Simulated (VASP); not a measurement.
## HfW2: equation of state with PBE

Crystal: HfW2.

```
W Hf
1.0
     0.00000    2.37353    6.90096
     1.61820    0.00000    6.90096
     1.61820    2.37353    0.00000
W Hf
2 1
Direct
  0.67328 0.67328 0.32672
  0.32672 0.32672 0.67328
  0.00000 0.00000 0.00000
```

The cell comes from a database or a generator and needn't be the stable form of this composition.

```json
{
 "Program": "VASP 6.6.1",
 "Task": "equation of state",
 "Functional": "PBE",
 "Potentials or basis": "VASP PAW PBE potentials, release 64 (W_sv, Hf_pv)",
 "Cutoff": "520 eV",
 "k mesh": "10 × 10 × 10",
 "Occupations": "fermi-dirac, width 0.05 eV",
 "Spin": "no spin polarisation"
}
```

- Equilibrium volume: 17.66 Å³/atom
- Bulk modulus at fixed shape and positions: 219 GPa
- Pressure derivative of the bulk modulus: 3.9

Energy against volume, from the lowest point:
| volume (Å³/atom) | energy (meV/atom) |
| --- | --- |
| 16.610 | 46.76 |
| 16.964 | 19.82 |
| 17.317 | 4.59 |
| 17.670 | 0.00 |
| 18.024 | 5.04 |
| 18.377 | 18.78 |

All runs of the series together: 46 min on 1 thread of Intel(R) Xeon(R) Platinum 8559C (Emerald Rapids), with other jobs on the host.

Caveat: the cell was scaled at fixed shape and fractional positions, which overstates the stiffness of a crystal with free parameters, most of all of layers and chains. The run has no spin-orbit coupling, so splittings on Hf, W are missing.
